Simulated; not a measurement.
This script for a comparison of magnetic orders of GdIn, space group Pm-3m with the DFT code, driven from Python holds a mistake.

The script, `orders_gdin.py`:
```python
"""Magnetic orders of GdIn compared."""

import dft as az
import numpy as np


def count_gap(report):
    # lowest empty less highest filled band, counting bands; zero where they overlap
    return max(report.get("gap_by_band_count_ev") or 0.0, 0.0)

CELL = [
    [3.83, 0.0, 0.0],
    [0.0, 7.66, 0.0],
    [0.0, 0.0, 3.83],
]
ATOMS = [
    ("Gd", [0.0, 0.0, 0.0]),
    ("In", [0.5, 0.25, 0.5]),
    ("Gd", [0.0, 0.5, 0.0]),
    ("In", [0.5, 0.75, 0.5]),
]


def build(moments):
    crystal = az.Crystal(lattice=az.Lattice.of(CELL))
    for (symbol, position), moment in zip(ATOMS, moments):
        crystal = crystal.atom(symbol, position, moment=moment or None)
    return crystal


def main() -> None:
    # starting moments in muB, one an atom
    orders = {
        "FM": [7, 0, 7, 0],
        "AFM": [7, 0, -7, 0],
    }

    rows = []
    for label, moments in orders.items():
        base = (
            build(moments).calculation()
            .functional(az.Functional.LDA)
            .basis(550)  # a bare number is in eV
            .k_points(spacing=0.2)
            .occupations("fermi_dirac", width=0.15)  # fractional filling near the Fermi level
            .spin("collinear")  # two spin channels
            .band_table()
        )
        report = base.run(threads=1, backend="cpu").report
        rows.append((label, report["free_energy_ev"], report["magnetization_mub"], report["absolute_magnetization_mub"], max(abs(m) for m in report["site_moments_mub"]), count_gap(report)))
        print(label, "site moments:", [round(m, 2) for m in report["site_moments_mub"]])

    # the same cell with no spin polarisation
    plain = build([0] * len(ATOMS)).calculation()
    plain = plain.functional(az.Functional.LDA)
    plain = plain.basis(550)
    plain = plain.k_points(spacing=0.2)
    plain = plain.occupations("fermi_dirac", width=0.15)
    plain = plain.band_table()
    report = plain.run(threads=1, backend="cpu").report
    rows.append(("NM", report["free_energy_ev"], 0.0, 0.0, 0.0, count_gap(report)))

    lowest = min(row[1] for row in rows)
    rows = [(row[0], 1000 * (row[1] - lowest) / 2, *row[2:]) for row in sorted(rows, key=lambda row: row[1])]
    for row in rows:
        print("; ".join(f"{name} = {round(v, 4) if isinstance(v, float) else v}" for name, v in zip(["order", "meV/magnetic atom", "net muB", "absolute muB", "largest site muB", "gap by band count eV"], row)))
    print("lowest of these starts:", rows[0][0])


if __name__ == "__main__":
    main()
```

```console
$ python orders_gdin.py
Traceback (most recent call last):
  File "orders_gdin.py", line 71, in <module>
    main()
    ~~~~^^
  File "orders_gdin.py", line 44, in main
    .k_points(spacing=0.2)
     ^^^^^^^^
AttributeError: 'Calculation' object has no attribute 'k_points'. Did you mean: 'kpoints'?
```

What is wrong, and how is it mended?

The fault: the chain has no step of that name. Mended:

Script `orders_gdin.py`:
```python
"""Magnetic orders of GdIn compared."""

import dft as az
import numpy as np


def count_gap(report):
    # lowest empty less highest filled band, counting bands; zero where they overlap
    return max(report.get("gap_by_band_count_ev") or 0.0, 0.0)

CELL = [
    [3.83, 0.0, 0.0],
    [0.0, 7.66, 0.0],
    [0.0, 0.0, 3.83],
]
ATOMS = [
    ("Gd", [0.0, 0.0, 0.0]),
    ("In", [0.5, 0.25, 0.5]),
    ("Gd", [0.0, 0.5, 0.0]),
    ("In", [0.5, 0.75, 0.5]),
]


def build(moments):
    crystal = az.Crystal(lattice=az.Lattice.of(CELL))
    for (symbol, position), moment in zip(ATOMS, moments):
        crystal = crystal.atom(symbol, position, moment=moment or None)
    return crystal


def main() -> None:
    # starting moments in muB, one an atom
    orders = {
        "FM": [7, 0, 7, 0],
        "AFM": [7, 0, -7, 0],
    }

    rows = []
    for label, moments in orders.items():
        base = (
            build(moments).calculation()
            .functional(az.Functional.LDA)
            .basis(550)  # a bare number is in eV
            .kpoints(spacing=0.2)
            .occupations("fermi_dirac", width=0.15)  # fractional filling near the Fermi level
            .spin("collinear")  # two spin channels
            .band_table()
        )
        report = base.run(threads=1, backend="cpu").report
        rows.append((label, report["free_energy_ev"], report["magnetization_mub"], report["absolute_magnetization_mub"], max(abs(m) for m in report["site_moments_mub"]), count_gap(report)))
        print(label, "site moments:", [round(m, 2) for m in report["site_moments_mub"]])

    # the same cell with no spin polarisation
    plain = build([0] * len(ATOMS)).calculation()
    plain = plain.functional(az.Functional.LDA)
    plain = plain.basis(550)
    plain = plain.kpoints(spacing=0.2)
    plain = plain.occupations("fermi_dirac", width=0.15)
    plain = plain.band_table()
    report = plain.run(threads=1, backend="cpu").report
    rows.append(("NM", report["free_energy_ev"], 0.0, 0.0, 0.0, count_gap(report)))

    lowest = min(row[1] for row in rows)
    rows = [(row[0], 1000 * (row[1] - lowest) / 2, *row[2:]) for row in sorted(rows, key=lambda row: row[1])]
    for row in rows:
        print("; ".join(f"{name} = {round(v, 4) if isinstance(v, float) else v}" for name, v in zip(["order", "meV/magnetic atom", "net muB", "absolute muB", "largest site muB", "gap by band count eV"], row)))
    print("lowest of these starts:", rows[0][0])


if __name__ == "__main__":
    main()
```

With that change:

```console
$ python orders_gdin.py
FM site moments: [6.95, -0.02, 6.95, -0.02]
AFM site moments: [6.98, 0.0, -6.98, -0.0]
order = AFM; meV/magnetic atom = 0.0; net muB = 0.0; absolute muB = 14.3721; largest site muB = 6.9751; gap by band count eV = 0.0
order = FM; meV/magnetic atom = 7.0197; net muB = 14.1483; absolute muB = 14.2411; largest site muB = 6.9451; gap by band count eV = 0.0
order = NM; meV/magnetic atom = 6131.8699; net muB = 0.0; absolute muB = 0.0; largest site muB = 0.0; gap by band count eV = 0.0
lowest of these starts: AFM
```

Reading the output:
- Open f shells: without a Hubbard U, without spin-orbit coupling; the state reached hangs on the start and needn't be the lowest.
- The smearing is wide enough that free energy and stress hold a thermal part of the electrons.
- A gap by band count of zero or less means overlapping bands, a metal.
- The starting cell is as deposited in a crystallographic database; the results hold for this polymorph, which needn't be the stable one.
- Levels are Kohn-Sham eigenvalues on this mesh, without spin-orbit coupling.
- Each row is the state reached from that start at the given structure, not necessarily the lowest of its order; other orders weren't tried.
- Wall time of the script: 82 s on 1 thread of AMD EPYC 7R43 64-Core Processor (Zen 3), on a shared host, peak memory 0.84 GiB.
